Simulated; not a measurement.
SrC$_{2}$: levels along high-symmetry lines

```
CELL_PARAMETERS angstrom
-2.05715 2.05715 3.38300
2.05715 -2.05715 3.38300
2.05715 2.05715 -3.38300
ATOMIC_POSITIONS crystal
Sr 0.00000 0.00000 0.00000
C 0.41200 0.41200 0.00000
C 0.58800 0.58800 0.00000
```

Atoms are numbered in the order listed.

The geometry is COD entry 1522125, unchecked; take it as a test cell.

The calculation used DFT, PBEsol, all-electron LAPW, scalar-relativistic.

Settings: a Γ-centred 14×14×14 k mesh, Fermi–Dirac smearing of 0.03 eV, basis error target 0.5 meV/atom, no spin polarisation.

Points in fractions of the reciprocal vectors of this cell: Γ (0, 0, 0), X (0, 0, 0.5), P (0.25, 0.25, 0.25), N (0, 0.5, 0), M (0.5, 0.5, -0.5), S (0.342, 0.658, -0.342), S0 (-0.342, 0.342, 0.342). The path runs Γ–X–P–N–Γ–M–S–S0–Γ. Energies are in eV from the top of the valence band; (×n) counts levels within 4 meV of each other, which need not be degenerate by symmetry.

(1) Metal or insulator at this level of theory?

(2) Tabulate bands 17 to 22, counted from the lowest band of the run, along the path.

Results:

(1) An insulator or semiconductor: gap 1.80 eV, indirect from the line Γ–M (0.5, 0.5, -0.5) to X (0, 0, 0.5).

(2) 
| k (1/Å) | point | band 17 | band 18 | band 19 | band 20 | band 21 | band 22 |
| --- | --- | --- | --- | --- | --- | --- | --- |
| 0.00 | Γ | -2.16 | -1.99 | -1.09 | -1.09 | 3.76 | 3.76 |
| 0.15 |  | -2.20 | -2.03 | -1.15 | -1.12 | 3.61 | 3.96 |
| 0.31 |  | -2.33 | -2.13 | -1.22 | -1.19 | 3.24 | 4.52 |
| 0.46 |  | -2.47 | -2.25 | -1.27 | -1.18 | 2.80 | 5.36 |
| 0.62 |  | -2.48 | -2.34 | -1.34 | -1.05 | 2.39 | 6.36 |
| 0.77 |  | -2.40 | -2.34 | -1.37 | -0.90 | 2.07 | 6.84 |
| 0.93 |  | -2.43 | -2.13 | -1.39 | -0.79 | 1.87 | 6.55 |
| 1.08 | X | -2.44 | -2.04 | -1.39 | -0.75 | 1.80 | 6.42 |
| 1.15 |  | -2.47 | -2.03 | -1.41 | -0.71 | 1.85 | 6.28 |
| 1.21 |  | -2.55 | -2.02 | -1.45 | -0.61 | 1.98 | 5.92 |
| 1.28 |  | -2.65 | -2.00 | -1.51 | -0.47 | 2.18 | 5.47 |
| 1.35 |  | -2.75 | -1.96 | -1.58 | -0.33 | 2.45 | 4.98 |
| 1.41 |  | -2.84 | -1.92 | -1.66 | -0.21 | 2.78 | 4.50 |
| 1.48 |  | -2.89 | -1.87 | -1.74 | -0.13 | 3.16 | 4.02 |
| 1.54 | P | -2.91 | -1.81 | -1.81 | -0.10 | 3.57 | 3.57 |
| 1.65 |  | -2.94 | -1.82 | -1.81 | -0.11 | 3.63 | 3.64 |
| 1.76 |  | -3.03 | -1.88 | -1.81 | -0.14 | 3.78 | 3.84 |
| 1.87 |  | -3.16 | -1.96 | -1.82 | -0.18 | 4.02 | 4.17 |
| 1.98 |  | -3.29 | -2.05 | -1.82 | -0.22 | 4.34 | 4.62 |
| 2.09 |  | -3.40 | -2.13 | -1.83 | -0.26 | 4.69 | 5.16 |
| 2.20 |  | -3.48 | -2.19 | -1.83 | -0.28 | 5.01 | 5.76 |
| 2.31 | N | -3.51 | -2.21 | -1.83 | -0.29 | 5.15 | 6.31 |
| 2.44 |  | -3.47 | -2.17 | -1.80 | -0.34 | 4.93 | 5.99 |
| 2.56 |  | -3.35 | -2.07 | -1.71 | -0.48 | 4.55 | 5.38 |
| 2.69 |  | -3.17 | -1.92 | -1.57 | -0.68 | 4.22 | 4.83 |
| 2.82 |  | -2.93 | -1.76 | -1.41 | -0.90 | 3.99 | 4.38 |
| 2.95 |  | -2.66 | -1.68 | -1.25 | -1.08 | 3.85 | 4.04 |
| 3.07 |  | -2.38 | -1.80 | -1.13 | -1.11 | 3.78 | 3.83 |
| 3.20 | Γ | -2.16 | -1.99 | -1.09 | -1.09 | 3.76 | 3.76 |
| 3.33 |  | -2.61 | -1.48 | -1.11 | -1.11 | 3.90 | 3.90 |
| 3.47 |  | -3.03 | -1.18 | -1.18 | -0.91 | 4.26 | 4.29 |
| 3.60 |  | -3.30 | -1.26 | -1.26 | -0.45 | 3.97 | 4.89 |
| 3.73 |  | -3.42 | -1.33 | -1.33 | -0.14 | 3.71 | 5.64 |
| 3.86 |  | -3.42 | -1.38 | -1.38 | -0.01 | 3.49 | 5.97 |
| 4.00 |  | -3.37 | -1.41 | -1.41 | 0.00 | 3.36 | 5.96 |
| 4.13 | M | -3.34 | -1.42 | -1.42 | -0.02 | 3.31 | 5.95 |
| 4.20 |  | -3.33 | -1.45 | -1.43 | -0.02 | 3.35 | 6.00 |
| 4.27 |  | -3.32 | -1.53 | -1.46 | -0.04 | 3.47 | 6.13 |
| 4.34 |  | -3.30 | -1.66 | -1.50 | -0.06 | 3.67 | 6.34 |
| 4.41 |  | -3.27 | -1.82 | -1.55 | -0.10 | 3.93 | 6.62 |
| 4.47 |  | -3.23 | -1.99 | -1.62 | -0.15 | 4.25 | 6.43 |
| 4.54 |  | -3.18 | -2.15 | -1.68 | -0.22 | 4.61 | 6.06 |
| 4.61 | S | -3.12 | -2.31 | -1.73 | -0.29 | 5.01 | 5.70 |
| 4.77 |  | -3.16 | -2.38 | -1.78 | -0.34 | 5.32 | 5.58 |
| 4.92 |  | -3.35 | -2.29 | -1.81 | -0.33 | 5.18 | 6.06 |
| 5.08 |  | -3.49 | -2.22 | -1.83 | -0.30 | 5.15 | 6.30 |
| 5.23 |  | -3.49 | -2.22 | -1.83 | -0.30 | 5.15 | 6.30 |
| 5.39 |  | -3.35 | -2.29 | -1.81 | -0.33 | 5.18 | 6.06 |
| 5.54 |  | -3.16 | -2.38 | -1.78 | -0.34 | 5.32 | 5.58 |
| 5.70 | S0 | -3.12 | -2.31 | -1.73 | -0.29 | 5.01 | 5.70 |
| 5.85 |  | -2.96 | -2.57 | -1.81 | -0.48 | 4.99 | 5.92 |
| 6.00 |  | -2.76 | -2.69 | -1.81 | -0.70 | 4.42 | 5.41 |
| 6.15 |  | -2.66 | -2.55 | -1.71 | -0.90 | 4.02 | 4.84 |
| 6.30 |  | -2.51 | -2.33 | -1.54 | -1.06 | 3.79 | 4.37 |
| 6.45 |  | -2.32 | -2.15 | -1.33 | -1.13 | 3.72 | 4.04 |
| 6.59 |  | -2.20 | -2.03 | -1.16 | -1.12 | 3.74 | 3.83 |
| 6.74 | Γ | -2.16 | -1.99 | -1.09 | -1.09 | 3.76 | 3.76 |

Cost: the run behind this (3 atoms in its input) took 7.6 min of wall time on one thread of Arm Neoverse V2, with a peak memory of 3.2 GiB. Launch command: `dft run input.yaml --threads 1 --pin off --max-ram 4096MiB --backend cpu --events-out ev --progress --plain --runs-dir out`. The host was shared, so the time is rough. The program was a development build.
